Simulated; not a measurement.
The system is CuO (Tenorite).

```
Cu O
1.0
     2.34465   -1.71340    0.00000
     2.34465    1.71340    0.00000
    -0.86055    0.00000    5.05944
Cu O
2 2
Direct
  0.49680 0.00320 0.50000
  0.00320 0.49680 0.00000
  0.40560 0.57140 0.75370
  0.57140 0.40560 0.25370
```

Base run:

```yaml
Program: an electronic-structure code
Functional: PBE
Potentials_or_basis: JTH PAW
Cutoff: "1380 eV (not typed: the program's choice for these potentials)"
k_mesh: 10 × 10 × 5
Occupations: fermi-dirac, width 0.05 eV
Spin: no spin polarisation
```

Its results: band gap on the k mesh none (metal or under the smearing width); pressure 6.0 GPa; largest force 0.773 eV/Å.

Problem. The run is repeated on the same cell with these changes: potentials or basis from JTH PAW to PseudoDojo standard (PBE files); cutoff from 1380 eV (not typed: the program's choice for these potentials) to 1252 eV. What comes out?

Solution. Band gap on the k mesh none (metal or under the smearing width); pressure 5.5 GPa; largest force 0.762 eV/Å.

Caveats: the run has no spin polarisation; semilocal functionals often make such compounds metallic where correlation or magnetic order opens a gap, which also shifts bond lengths.

Run times: of two timed runs behind this (PBE band structure; inputs of 4 atoms), the shorter took 25 s of wall time and the longer 41 s, on 2 threads of Intel Xeon 6975P-C (Granite Rapids). Launch command: `dft run input.yaml --threads 2 --pin off --max-ram 5632MiB --backend cpu --events-out ev --progress --plain --runs-dir out`. The hosts were shared, and the program was a development build.
